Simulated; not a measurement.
**CdTe: Bi on a Cd site**

Level of theory: PBE, collinear spin where a state has unpaired electrons to hold, scalar-relativistic; plane waves to 420 eV (PAW set soft_2), k-mesh 2×2×2 shifted by half a step.

The relaxed host crystal (Kohn–Sham gap 0.58 eV over the whole zone):

```
Cd Te
1.0
     0.00000    3.31002    3.31002
     3.31002    0.00000    3.31002
     3.31002    3.31002    0.00000
Cd Te
1 1
Direct
  0.00000 0.00000 0.00000
  0.25000 0.25000 0.25000
```

Supercell of 32 atoms, rows of the matrix [[-1,-1,3],[-1,-1,-1],[3,-1,-1]] times the cell vectors; Bi on a Cd site at (0.000, 0.000, 0.000) in fractions of the cell above. Atoms are relaxed at the host's cell; charged cells sit in a uniform background.

Distances from the Bi atom (Å), by shell of the perfect crystal:

```csv
shell,perfect crystal,charge +1,charge 0
4 Te,2.87,3.05,3.07
```

```json
{"charge": "+1", "moment of the cell (μB)": "0.00", "moment on Bi (μB)": "0.00", "gap of the cell on the mesh (eV)": "1.69", "carriers": "none in the bands"}
{"charge": "0", "moment of the cell (μB)": "0.49", "moment on Bi (μB)": "0.07", "gap of the cell on the mesh (eV)": "0.00", "carriers": "in a band of the host or near its edge"}
```

On this mesh the host's own supercell has a gap of 2.17 eV.

Question: What do these numbers say about the valence and the carriers?

Answer: At charge 0 a carrier lies in a band of the host or at its edge (levels aligned by the semicore states), so it isn't shown to be bound to the defect (semilocal functionals spread carriers too far and can miss a bound one), and no level is taken from that state.

Question: Where are the charge-transition levels, and which charge is stable?

Answer: No transition between neighbouring charges can be given. At the conduction band bottom the charges +1 and 0 tie once band filling is counted. Lowest charge for a Fermi level at the valence band top: +1, at mid gap: +1 (among the charges +1, 0). With the Fermi level at the valence band top the state +1 costs 0.67 eV, and 0.96 eV with the Fermi level at mid gap, which lies 0.29 eV above the valence band top; atoms are taken from and to the elements' standard states.

No formation energy is given for the neutral state, since the neutral cell holds a carrier in a band.

Relaxed cell at charge +1:

```
CdTe Bi_Cd charge 1
1.0
     6.6200    6.6200   -6.6200
    -6.6200   -6.6200   -6.6200
    -6.6200    6.6200    6.6200
Bi Cd Te
1 15 16
Direct
  0.2500 0.7500 0.0000
  0.5066 0.4994 0.0000
  0.7500 0.2500 0.0000
  0.7500 0.7500 0.5000
  0.9994 0.7500 0.2566
  0.2500 0.4994 0.2566
  0.5006 0.2572 0.2506
  0.7572 0.0006 0.2506
  0.9994 0.0066 0.0000
  0.5066 0.7500 0.7494
  0.7428 0.4934 0.7434
  0.9934 0.4934 0.4928
  0.2500 0.2500 0.5000
  0.5006 0.0006 0.5072
  0.9934 0.2428 0.7434
  0.2500 0.0066 0.7494
  0.2500 0.4843 0.0000
  0.5009 0.2492 0.0000
  0.7492 0.0009 0.0000
  0.7508 0.5017 0.5008
  0.9991 0.4991 0.2483
  0.2500 0.2492 0.2509
  0.5157 0.0157 0.2657
  0.7492 0.7500 0.2509
  0.9843 0.7500 0.0000
  0.4983 0.4991 0.7491
  0.7508 0.2508 0.7517
  0.0017 0.2508 0.5008
  0.2500 0.0009 0.4992
  0.5009 0.7500 0.4992
  0.9991 0.9983 0.7491
  0.2500 0.7500 0.7343
```

Caveats: semilocal functionals make gaps too small, which shifts levels too; small supercell, so energies and levels can be off by tenths of an eV; the atoms kept the symmetry of the start, so a distorted state could lie lower; the program doubts the potential alignment, as is usual in cells this small.

Timing: 6 of the runs behind this took 1.8 s to 5.9 min of wall time each (median 19 s), on 8 threads of Arm Neoverse V1. Of these: PBE cell relaxation (2 atoms), 2.1 s; PBE phonon run, 12 s; PBE single point (32 atoms), 27 s; PBE relaxation (2 runs, 32 atoms), 79 s to 5.9 min each. Launch command: `dft run input.yaml --threads 8 --pin off --max-ram 16384MiB --backend cpu --events-out ev --progress --plain --runs-dir out`. The times give a sense of scale, and aren't a controlled comparison. The machines were shared with other jobs. The program was a development build.
